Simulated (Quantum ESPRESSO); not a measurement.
Wanted: an ASE script for a Quantum ESPRESSO 7.5 run.

```
Task                : single point
Functional          : PBEsol
Potentials or basis : GBRV 1.5 PBEsol
Cutoff              : 612 eV
Density cutoff      : 4898 eV
k mesh              : 9 × 9 × 9
Occupations         : fermi-dirac, width 0.05 eV
Spin                : no spin polarisation
Mixing beta         : 0.5
Most SCF iterations : 120
SCF threshold       : 4e-10 Ry
```

The structure of AlIr lies in AlIr.cif:

```cif
data_AlIr
_cell_length_a 2.99455485
_cell_length_b 2.99455485
_cell_length_c 2.99455485
_cell_angle_alpha 90.00000000
_cell_angle_beta 90.00000000
_cell_angle_gamma 90.00000000
_space_group_name_H-M_alt 'P1'
_space_group_name_Hall 'P 1'
_space_group_IT_number 1
loop_
_space_group_symop_operation_xyz
'x,y,z'
loop_
_atom_site_label
_atom_site_type_symbol
_atom_site_symmetry_multiplicity
_atom_site_Wyckoff_symbol
_atom_site_fract_x
_atom_site_fract_y
_atom_site_fract_z
_atom_site_occupancy
Ir1 Ir 1 a 0.5000000000 0.5000000000 0.5000000000 1
Al1 Al 1 a 0.0000000000 0.0000000000 0.0000000000 1
```

The cell comes from a database or a generator and needn't be the stable form of this composition.

These files were run (other wordings do the same):

run.py

```python
import numpy as np
from ase.calculators.espresso import Espresso, EspressoProfile
from ase.io import read

atoms = read('AlIr.cif')

input_data = {
    'control': {'calculation': 'scf', 'prefix': 'pwscf', 'outdir': './tmp', 'tprnfor': True, 'tstress': True, 'disk_io': 'nowf'},
    'system': {'ecutwfc': 45.0, 'ecutrho': 360.0, 'nbnd': 15, 'occupations': 'smearing', 'smearing': 'fd', 'degauss': 0.00367493},
    'electrons': {'conv_thr': 4e-10, 'electron_maxstep': 120, 'mixing_beta': 0.5},
}
pseudopotentials = {'Al': 'al_pbesol_v1.uspp.F.UPF', 'Ir': 'ir_pbesol_v1.2.uspp.F.UPF'}
profile = EspressoProfile(command='mpirun -n 2 pw.x -nk 2', pseudo_dir='pseudo')
dft = Espresso(profile=profile, input_data=input_data, pseudopotentials=pseudopotentials, kpts=(9, 9, 9), koffset=(0, 0, 0))
atoms.calc = dft

print(f'energy {atoms.get_potential_energy():.8f} eV')
print('forces (eV/A)')
print(np.round(atoms.get_forces(), 6))
print('stress (eV/A^3, Voigt)')
print(np.round(atoms.get_stress(), 8))
print(f'Fermi level {dft.get_fermi_level():.4f} eV')
```

Potentials or basis: GBRV 1.5 PBEsol.

Launch:

```bash
$ OMP_NUM_THREADS=1 python run.py
```

Results of the run:

| Property | Result |
| --- | --- |
| Pressure | -1.3 GPa |
| Band gap on the k mesh | none (metal or under the smearing width) |

It took 8 s on 2 MPI ranks on Intel(R) Xeon(R) Platinum 8375C CPU @ 2.90GHz (Ice Lake), on a shared host, peak memory 0.22 GiB a rank.
